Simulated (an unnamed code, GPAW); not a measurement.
## A script for K₂Te (GLLB-SC)

These are simulated results from GPAW 26.7.0, not measurements. The cell began as a measured structure and was relaxed with r2SCAN in plane waves (unnamed code). All runs are without spin polarisation.

Space group Fm-3m (No. 225), cubic; a = 8.182 Å in the conventional setting, 45.64 Å³ an atom. Around K lie 4 Te at 3.54 Å; around Te lie 8 K at 3.54 Å.

GLLB-SC is a model potential. Its fundamental gap is the Kohn-Sham gap plus a derivative discontinuity, which the script evaluates at the band edges among the listed k points. Its total energy isn't variational and serves nothing here.

run.py reads:

```python
import json
from ase import Atoms
from gpaw import GPAW, PW, FermiDirac

atoms = Atoms(['K', 'K', 'Te'],
              cell=[[-0.0, 4.090871, 4.090871], [4.090871, -0.0, 4.090871], [4.090871, 4.090871, 0.0]],
              scaled_positions=[[0.25, 0.25, 0.25], [0.75, 0.75, 0.75], [0.0, -0.0, -0.0]],
              pbc=True)
calc = GPAW(mode=PW(400), xc='GLLBSC', kpts={'size': (4, 4, 4), 'gamma': True},
            occupations=FermiDirac(0.02), maxiter=100, legacy_gpaw=True, txt='gpaw.txt')
atoms.calc = calc
res = {'energy': atoms.get_potential_energy(force_consistent=True)}
res['electrons'] = calc.get_number_of_electrons()
res['k'] = calc.get_ibz_k_points().tolist()
res['levels'] = [calc.get_eigenvalues(kpt=i).tolist() for i in range(len(res['k']))]
points = [[0.0, 0.0, 0.0], [0.5, 0.0, 0.5], [0.625, 0.25, 0.625], [0.375, 0.375, 0.75], [0.5, 0.5, 0.5], [0.5, 0.25, 0.75], [0.0, 0.0, 0.5]]
bands = calc.fixed_density(kpts=points, symmetry='off', nbands=round(res['electrons']) // 2 + 6, convergence={'bands': -2}, txt='bands.txt')
res['points'] = [bands.get_eigenvalues(kpt=i).tolist() for i in range(len(points))]
homo, lumo = bands.get_homo_lumo()
potential = calc.hamiltonian.xc.response.calculate_discontinuity_potential(homo, lumo)
res['discontinuity'] = bands.hamiltonian.xc.response.calculate_discontinuity(potential)
json.dump(res, open('results.json', 'w'))
print('free energy (eV):', round(res['energy'], 5))
```

Command: `python run.py`.

The log gpaw.txt, trimmed of paths, versions and times, then the last line on the terminal. An iter line gives the energy in eV and the logarithms of the changes of orbitals (plane waves alone) and density (c: converged):

```
___ ___ ___ _ _ _
 |   |   |_  | | | |

 | | | | | . | | | |

 |__ |  _|___|_____|  26.7.0
 |___|_|

Input parameters:
  kpts: {gamma: True,
         size: (4, 4, 4)}
  maxiter: 100
  mode: {ecut: 400.0,
         name: pw}
  occupations: {fixmagmom: False,
                name: fermi-dirac,
                width: 0.02}
  xc: GLLBSC

System changes: positions, numbers, cell, pbc, initial_charges, initial_magmoms

Initialize ...

species:
  K:
    name:    Potassium
    Z:       19.0
    valence: 9
    core:    10
    charge:  0.0  # [|e|]
    compensation charges:
      type: gauss
      rc: 0.35  # [Å]
      lmax: 2
    cutoffs:
      filter: 1.91  # [Å]
      core: 1.27  # [Å]
    projectors
    | kind |    occ | energy [eV] | rcut [Å] |

    |------|--------|-------------|----------|

    |   3s |  2.000 |     -35.517 |    1.122 |

    |   4s |  1.000 |      -3.176 |    1.122 |

    |   3p |  6.000 |     -18.819 |    1.106 |

    |    p |        |       8.392 |    1.106 |

    |    d |        |       0.000 |    0.937 |

    Using partial waves for K as LCAO basis

  Te:
    name:    Tellurium
    Z:       52.0
    valence: 6
    core:    46
    charge:  0.0  # [|e|]
    compensation charges:
      type: gauss
      rc: 0.36  # [Å]
      lmax: 2
    cutoffs:
      filter: 2.09  # [Å]
      core: 3.17  # [Å]
    projectors
    | kind |    occ | energy [eV] | rcut [Å] |

    |------|--------|-------------|----------|

    |   5s |  2.000 |     -17.259 |    1.180 |

    |   5p |  4.000 |      -8.515 |    1.196 |

    |    s |        |       9.952 |    1.180 |

    |    p |        |      18.697 |    1.196 |

    |    d |        |       0.000 |    1.238 |

    Using partial waves for Te as LCAO basis

Reference energy: -217431.431573  # eV

Spin-paired calculation

Convergence criteria:
 Maximum [total energy] change in last 3 cyles: 0.0005 eV / valence electron
 Maximum integral of absolute [dens]ity change: 0.0001 electrons / valence electron
 Maximum integral of absolute [eigenst]ate change: 4e-08 eV^2 / valence electron
 Maximum number of scf [iter]ations: 100
 (Square brackets indicate name in SCF output, whereas a 'c' in
 the SCF output indicates the quantity has converged.)

Symmetries present (total): 48

  ( 1  0  0)  ( 1  0  0)  ( 1  0  0)  ( 1  0  0)  ( 1  0 -1)  ( 1  0 -1)
  ( 1  0 -1)  ( 1 -1  0)  ( 0  1  0)  ( 0  0  1)  ( 1  0  0)  ( 1 -1  0)
  ( 1 -1  0)  ( 1  0 -1)  ( 0  0  1)  ( 0  1  0)  ( 1 -1  0)  ( 1  0  0)

  ( 1  0 -1)  ( 1  0 -1)  ( 1 -1  0)  ( 1 -1  0)  ( 1 -1  0)  ( 1 -1  0)
  ( 0  1 -1)  ( 0  0 -1)  ( 1  0  0)  ( 1  0 -1)  ( 0 -1  1)  ( 0 -1  0)
  ( 0  0 -1)  ( 0  1 -1)  ( 1  0 -1)  ( 1  0  0)  ( 0 -1  0)  ( 0 -1  1)

  ( 0  1  0)  ( 0  1  0)  ( 0  1  0)  ( 0  1  0)  ( 0  1 -1)  ( 0  1 -1)
  ( 1  0  0)  ( 0  1 -1)  ( 0  0  1)  (-1  1  0)  ( 1  0 -1)  ( 0  1  0)
  ( 0  0  1)  (-1  1  0)  ( 1  0  0)  ( 0  1 -1)  ( 0  0 -1)  (-1  1  0)

  ( 0  1 -1)  ( 0  1 -1)  ( 0  0  1)  ( 0  0  1)  ( 0  0  1)  ( 0  0  1)
  ( 0  0 -1)  (-1  1  0)  ( 1  0  0)  ( 0  1  0)  ( 0 -1  1)  (-1  0  1)
  ( 1  0 -1)  ( 0  1  0)  ( 0  1  0)  ( 1  0  0)  (-1  0  1)  ( 0 -1  1)

  ( 0  0 -1)  ( 0  0 -1)  ( 0  0 -1)  ( 0  0 -1)  ( 0 -1  1)  ( 0 -1  1)
[... 7 lines left out ...]
  (-1  1  0)  (-1  1  0)  (-1  1  0)  (-1  1  0)  (-1  0  1)  (-1  0  1)
  ( 0  1  0)  ( 0  1 -1)  (-1  0  1)  (-1  0  0)  ( 0  0  1)  ( 0 -1  1)
  ( 0  1 -1)  ( 0  1  0)  (-1  0  0)  (-1  0  1)  ( 0 -1  1)  ( 0  0  1)

  (-1  0  1)  (-1  0  1)  (-1  0  0)  (-1  0  0)  (-1  0  0)  (-1  0  0)
  (-1  1  0)  (-1  0  0)  ( 0  0 -1)  ( 0 -1  0)  (-1  1  0)  (-1  0  1)
  (-1  0  0)  (-1  1  0)  ( 0 -1  0)  ( 0  0 -1)  (-1  0  1)  (-1  1  0)

64 k-points: 4 x 4 x 4 Monkhorst-Pack grid + [1/8,1/8,1/8]
8 k-points in the irreducible part of the Brillouin zone
       k-points in crystal coordinates                weights
   0:     0.00000000    0.00000000    0.00000000          1/64
   1:     0.25000000    0.25000000    0.00000000          6/64
   2:     0.25000000    0.25000000    0.25000000          8/64
   3:     0.50000000    0.25000000   -0.25000000          6/64
   4:     0.50000000    0.25000000    0.25000000         12/64
   5:     0.50000000    0.50000000    0.00000000          3/64
   6:     0.50000000    0.50000000    0.25000000         24/64
   7:     0.50000000    0.50000000    0.50000000          4/64

Wave functions: Plane wave expansion
  Cutoff energy: 400.000 eV
  Number of coefficients (min, max): 2445, 2502
  Pulay-stress correction: 0.000000 eV/Ang^3 (de/decut=0.000000)
  Using FFTW library
  ScaLapack parameters: grid=1x1, blocksize=None
  Wavefunction extrapolation:
    Improved wavefunction reuse through dual PAW basis

Occupation numbers: Fermi-Dirac:
  width: 0.0200  # eV

Eigensolver
   Davidson(niter=2)

Densities:
  Coarse grid: 27*27*27 grid
  Fine grid: 54*54*54 grid
  Total Charge: 0.000000

Density mixing:
  Method: separate
  Backend: msr1
  Linear mixing parameter: 0.05
  old densities: 10
  Width of damping distribution: 1.1
  Damping of long wavelength oscillations: 20

Hamiltonian:
  XC and Coulomb potentials evaluated on a 54*54*54 grid
  Using the GLLBSC Exchange-Correlation functional
  External potential:
    NoExternalPotential

XC parameters: GLLBSC functional being used consists of
  -----------------------------------------------------------------------
  | Weight | Module     | Description                                   |

  -----------------------------------------------------------------------
  |  1.000 | SCREENING  | GGA_X_PBE_SOL with 2 nearest neighbor stencil |

  |  1.000 | RESPONSE   | eps=0.0500 eV                                 |

  |  1.000 | XC         | GGA_C_PBE_SOL with 2 nearest neighbor stencil |

  -----------------------------------------------------------------------

Total number of cores used: 1

Number of atoms: 3
Number of atomic orbitals: 14
Number of bands in calculation: 14
Number of valence electrons: 24
Bands to converge: occupied

... initialized

Initializing position-dependent things.

Density initialized from atomic densities
Creating initial wave functions:
  14 bands from LCAO basis set
Positions:
   0 K      2.045435    2.045435    2.045435    ( 0.0000,  0.0000,  0.0000)
   1 K      6.136306    6.136306    6.136306    ( 0.0000,  0.0000,  0.0000)
   2 Te     0.000000    0.000000    0.000000    ( 0.0000,  0.0000,  0.0000)

Unit cell:
           periodic     x           y           z      points  spacing
  1. axis:    yes   -0.000000    4.090871    4.090871    27     0.1750
  2. axis:    yes    4.090871   -0.000000    4.090871    27     0.1750
  3. axis:    yes    4.090871    4.090871    0.000000    27     0.1750

  Lengths:   5.785365   5.785365   5.785365
  Angles:   60.000000  60.000000  60.000000

Effective grid spacing dv^(1/3) = 0.1909

iter:   1   -12.637081
iter:   2   -11.605297   -1.22  -1.12
iter:   3   -10.064695   -0.89  -1.12
iter:   4   -10.037042   -2.06  -1.13
iter:   5    -9.551371   -1.37  -1.22
iter:   6    -9.350830   -2.33  -1.49
iter:   7    -9.328015   -2.79  -2.25
iter:   8    -9.314220   -3.45  -2.17
iter:   9    -9.322526   -4.04  -2.96
iter:  10    -9.331822   -4.68  -2.96
iter:  11    -9.333256c  -5.37  -3.65
iter:  12    -9.332638c  -5.66  -3.75
iter:  13    -9.331748c  -5.92  -3.67
iter:  14    -9.332411c  -6.65  -3.75
iter:  15    -9.331979c  -6.52  -3.75
iter:  16    -9.332214c  -6.79  -3.68
iter:  17    -9.332256c  -7.63c -3.73
iter:  18    -9.332105c  -7.61c -3.75
iter:  19    -9.333101c  -6.68  -3.64
iter:  20    -9.335454c  -6.98  -3.92
iter:  21    -9.337194c  -7.14  -3.88
iter:  22    -9.337793c  -7.82c -4.48c

Converged after 22 iterations.

Energy contributions relative to reference atoms: (reference = -217431.431573)

Kinetic:         +3.184964
Potential:       +0.744753
External:        +0.000000
XC:             -11.327615
Entropy (-ST):   -0.000000
Local:           -1.939895
SIC:             +0.000000
--------------------------
Free energy:     -9.337793
Extrapolated:    -9.337793

GLLBSC response reference energy: -0.87941 eV (from HOMO)

Showing only first 2 kpts
 Kpt  Band  Eigenvalues  Occupancy
  0    10     -0.91971    2.00000
  0    11     -0.91971    2.00000
  0    12      2.30455    0.00000
  0    13      7.24591    0.00000

  1    10     -0.91121    2.00000
  1    11     -0.91121    2.00000
  1    12      3.27281    0.00000
  1    13      5.17152    0.00000

Fermi level: 0.23846

Gap: 3.184 eV
Transition (v -> c):
  (s=0, k=7, n=11, [0.50, 0.50, 0.50]) -> (s=0, k=0, n=12, [0.00, 0.00, 0.00])
Direct/indirect transitions are different
Direct gap: 3.224 eV
Transition at: (s=0, k=0, n=11, [0.00, 0.00, 0.00])

free energy (eV): -9.33779
```

The gap in the log is over the mesh alone; results.json adds the listed points. GLLB-SC gives a gap of 5.30 eV (3.184 eV Kohn-Sham over the listed points plus 2.113 eV discontinuity). On the same cell, plane-wave PBE (unnamed code, 6×6×6 k points and the special points) gives a gap of 2.18 eV and r2SCAN a gap of 2.59 eV; on shared hosts these took about 3 and 7.9 core-seconds on the 3-atom cell. Spin-orbit coupling, left out in all these runs, can cut or reorder the gap by tenths of an eV, up to about 1 eV with Pb or Bi.

No spin-orbit coupling is included; it can move band edges with weight on the heavy atoms by tenths of an eV.
